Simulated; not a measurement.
**PbI2: the effect of functional**

Crystal: PbI2.

```xyz
3
Lattice="4.4934 0.0000 0.0000 -2.2467 3.8914 0.0000 0.0000 0.0000 6.8827" Properties=species:S:1:pos:R:3 pbc="T T T"
Pb    0.0000    0.0000    0.0000
I     2.2467    1.2971    5.0588
I     0.0000    2.5943    1.8239
```

The cell isn't the ideal one: volume scaled by 0.96.

Alike in all runs:

| Property | Result |
| --- | --- |
| Program | unnamed code |
| Task | single point |
| Potentials or basis | all-electron LAPW, scalar-relativistic |
| Basis error allowed | 0.002 eV/atom |
| k mesh | 7 × 7 × 4 |
| Occupations | fermi-dirac, width 0.05 eV |
| Spin | no spin polarisation |

```tsv
functional	cutoff	gap on the mesh (eV)	pressure (GPa)	largest force (eV/Å)
LDA	170 eV (chosen from the basis error)	?	?	?
PBEsol	170 eV (chosen from the basis error)	2.07	1.3	0.22
r2SCAN	169 eV (chosen from the basis error)	2.57	2.7	0.34
```

Q: What does the run with functional LDA give?

A: gap on the mesh 1.99 eV; pressure 0.1 GPa; largest force 0.14 eV/Å.

Caveats: spin-orbit coupling is left out, which as a rule narrows the gap of such compounds by several tenths of an eV; an odd mesh through Γ misses points on the zone boundary, where band edges often lie; this functional lacks dispersion, which binds the layers, so the pressure and a relaxed spacing across them are unreliable (some runs).

Wall time of the runs with 3 atoms in the input: LDA single point, 16 s; PBEsol single point, 17 s; r2SCAN single point, 22 s. They ran on 2 threads of AMD EPYC 7R43 (Zen 3). Launch command: `dft run input.yaml --threads 2 --pin off --max-ram 6144MiB --backend cpu --events-out ev --progress --plain --runs-dir out`. This isn't a like-for-like benchmark. The hosts were shared, and the program was a development build.
